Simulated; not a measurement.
All numbers below come from DFT PBE, scalar-relativistic, plane waves, PAW. All cells share a 420 eV cutoff and Γ-centred k meshes spaced at most about 0.3 Å⁻¹ (about 0.25 or finer for metals, 2π included). No spin polarisation.

Each guess is relaxed in cell and atoms at zero pressure, on a coarse mesh first where it starts far from rest and then on a converged one. The steps can't lower the symmetry of the start, but it can rise. Energies are static (0 K, no zero-point motion).

This guess for HgI2 isn't its lowest structure:

```
Hg I
1.0
     0.00000    5.45670    5.45670
     5.45670    0.00000    5.45670
     5.45670    5.45670    0.00000
Hg I
2 4
Cartesian
  5.4567 5.4567 5.4567
  8.1851 8.1851 8.1851
  6.8209 4.0925 4.0925
  4.0925 6.8209 4.0925
  4.0925 4.0925 6.8209
  6.8209 6.8209 6.8209
```

Question: Where does the relaxation end?

Answer: Fd-3m at 54.2 Å³/atom → Fd-3m (beta-cristobalite type) at 94.9 Å³/atom. Conventional cell: a = 13.156 Å. Hg has 4 I at 2.85 Å; I is surrounded by 2 Hg at 2.85 Å.

```yaml
crystal:
  lattice:
    - [0.00000, 6.57814, 6.57814]
    - [6.57814, 0.00000, 6.57814]
    - [6.57814, 6.57814, 0.00000]
  atoms:
    - { symbol: Hg, position: [0.50000, 0.50000, 0.50000] }
    - { symbol: Hg, position: [0.75000, 0.75000, 0.75000] }
    - { symbol: I, position: [0.12500, 0.62500, 0.62500] }
    - { symbol: I, position: [0.62500, 0.12500, 0.62500] }
    - { symbol: I, position: [0.62500, 0.62500, 0.12500] }
    - { symbol: I, position: [0.62500, 0.62500, 0.62500] }
```

Question: Compare it with the lowest HgI2 structure at this level.

Answer: It lies 202 meV/atom above the lowest of the 5 forms computed, a structure that the Crystallography Open Database (COD) lists. Space group P4_2/nmc (No. 137), tetragonal, a = 4.518 Å, c = 13.939 Å. Around Hg lie 4 I at 2.86 Å; I is surrounded by 2 Hg at 2.86 Å. That form has 47.4 Å³/atom and a gap of 1.34 eV on its mesh; the guess's end has none. Counting I atoms around Hg (those within 1.25 times the shortest such distance or 1.15 times the sum of covalent radii), the guess's end and the lowest form both have Hg 4. Another listed form, in Cmc2_1, lies only 14 meV/atom higher, within the functional's error.

No dispersion correction is applied, so the spacing and binding between layers, chains or molecules are poorly described (P4_2/nmc), and this can change margins and order among such cells. These runs have no spin–orbit coupling, which can matter for Hg and I. Kohn–Sham gaps at this level usually fall short of measured ones. The missing spin–orbit coupling can work the other way here. Some types were kept out of the candidates beforehand, so the set may lack a known form.
